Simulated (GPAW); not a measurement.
Crystal: ZnNi.

```xyz
2
Lattice="2.9083 0.0000 0.0000 0.0000 2.9083 0.0000 0.0000 0.0000 2.9083" Properties=species:S:1:pos:R:3 pbc="T T T"
Zn    1.4542    1.4542    1.4542
Ni    0.0000    0.0000    0.0000
```

```yaml
Program: GPAW 26.7.0
Task: single point
Functional: PBE
Potentials_or_basis: GPAW PAW data sets (gpaw-data 1.2.1)
Cutoff: 600 eV
Basis: pw
k_mesh: 9 × 9 × 9
Occupations: fermi-dirac, width 0.05 eV
Spin: collinear spin, ferromagnetic start
Starting_moments: "[0.0, 1.0] μB"
```

On this cell: pressure -2.3 GPa; largest force zero by symmetry; net moment 0.08 μB per cell; site moments Zn +0.00; Ni +0.08 μB; band gap on the k mesh none (metal or under the smearing width).

The same run follows on a disturbed copy (atoms moved at random, drawn with an rms of 0.05 Å):

```
Zn Ni
1.0
     2.90830    0.00000    0.00000
     0.00000    2.90830    0.00000
     0.00000    0.00000    2.90830
Zn Ni
1 1
Direct
  0.50771 0.51846 0.50057
  0.01689 0.00479 0.99024
```

Problem. What does the disturbed cell give?

Solution. The energy (extrapolated to zero smearing) moves by +4.8 meV/atom; pressure -2.0 GPa; largest force 0.339 eV/Å; net moment 0.08 μB per cell; site moments Zn +0.00; Ni +0.08 μB; band gap on the k mesh none (metal or under the smearing width).

Forces in eV/Å, atoms in the order of the input:
```
Zn   0.161 -0.238 -0.180
Ni  -0.161  0.238  0.180
```

Stress tensor (GPa, compression positive):
```
-2.00 -0.15 -0.11
-0.15 -2.07  0.17
-0.11  0.17 -2.02
```

Caveats: the stock nickel data set gives pressures a few GPa off other programs.

Run times: of two timed runs behind this (PBE single point; inputs of 2 atoms), the shorter took 52 s of wall time and the longer 6.5 min, on one thread of Arm Neoverse V2 or Intel Xeon Platinum 8375C (Ice Lake). The hosts were shared with other jobs.
